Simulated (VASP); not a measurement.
Here is a VASP 6.6.1 calculation.

Contents of INCAR:

```
AGGAC = 1.0
AGGAX = 1.0
ALDAC = 0.0
ALDAX = 1.0
ALGO = Fast
EDIFF = 1E-7
EDIFFG = -0.01
ENCUT = 600
GGA = B5
IBRION = 2
ISIF = 3
ISMEAR = -1
IVDW = 13
LASPH = T
LCHARG = F
LREAL = F
LWAVE = F
NELM = 80
NSW = 60
PREC = Accurate
SIGMA = 0.05
VDW_A1 = 0.44488865
VDW_A2 = 4.0933009
VDW_S6 = 1.0
VDW_S8 = 2.34076671
```

The input KPOINTS:

```
k-points
0
Gamma
  7 7 7
```

The input POSCAR:

```
In2Au
1.0
    0.0000000000      3.2510000000      3.2510000000
    3.2510000000      0.0000000000      3.2510000000
    3.2510000000      3.2510000000      0.0000000000
Au In
1 2
Direct
    0.0000000000      0.0000000000      0.0000000000
    0.7500000000      0.7500000000      0.7500000000
    0.2500000000      0.2500000000      0.2500000000
```

Potentials or basis: VASP PAW PBE potentials, release 64 (Au, In_d).

Run with:

```bash
$ cat potpaw_PBE.64/Au/POTCAR potpaw_PBE.64/In_d/POTCAR > POTCAR
$ mpirun -np 1 vasp_std > vasp.out
```

Task: Predict the relaxed cell.

Result: a = 4.745 Å, b = 4.745 Å, c = 4.745 Å, α = 60.00°, β = 60.00°, γ = 60.00°.

Task: What does it give for the space group after relaxing (to 0.05 Å)?

Result: Fm-3m (No. 225).

Task: Estimate the dispersion energy per atom.

Result: -0.742 eV.

Final structure:
```
Au In
1.0
     0.00000    3.35511    3.35511
     3.35511    0.00000    3.35511
     3.35511    3.35511    0.00000
Au In
1 2
Direct
  0.00000 0.00000 0.00000
  0.75000 0.75000 0.75000
  0.25000 0.25000 0.25000
```

 Zero-point motion and thermal expansion aren't in these numbers.

Cost: the BLYP+D4 cell relaxation behind this (3 atoms in its input) took 3.5 min of wall time on one MPI rank of Intel Xeon Platinum 8488C (Sapphire Rapids). The host was shared with other jobs, which can slow a run.
